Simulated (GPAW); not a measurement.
The system is Rh.

```
Rh
1.0
     0.00000    1.89785    1.89785
     1.89785    0.00000    1.89785
     1.89785    1.89785    0.00000
Rh
1
Direct
  0.00000 0.00000 0.00000
```

```yaml
Program: GPAW 26.7.0
Task: relaxation of cell and atoms
Functional: PBEsol
Dispersion: D3
Potentials_or_basis: PAW data sets generated in the run's folder for this functional
Cutoff: 600 eV
Basis: pw
k_mesh: 12 × 12 × 12
Occupations: fermi-dirac, width 0.05 eV
Spin: no spin polarisation
```

At the start: pressure -8.1 GPa; volume 13.67 Å³/atom.

Q: Where does the relaxation end?

A: Over 3 steps the energy falls by 10.0 meV/atom and the volume is 13.29 Å³/atom (-2.8 %); space group Fm-3m (No. 225, to 0.05 Å).

Step by step:
| step | energy change (eV) | largest force (eV/Å) | pressure (GPa) | volume (Å³) |
| --- | --- | --- | --- | --- |
| 1 | 0.0000 | 0.0000 | -8.10 | 13.67 |
| 2 | -0.0100 | 0.0000 | 0.47 | 13.27 |
| 3 | -0.0100 | 0.0000 | -0.02 | 13.29 |

Final structure:
```
Rh
1.0
     0.00000    1.88020    1.88020
     1.88020    0.00000    1.88020
     1.88020    1.88020    0.00000
Rh
1
Direct
  0.00000 0.00000 0.00000
```

Caveat: the real-space grid changes only in steps as the cell moves; pairwise dispersion overbinds metals, which lowers pressure and volume.

Run time: the PBEsol+D3 cell relaxation behind this took 33 s on one thread of Intel Xeon Platinum 8488C (Sapphire Rapids). The host was shared, so the time is rough.
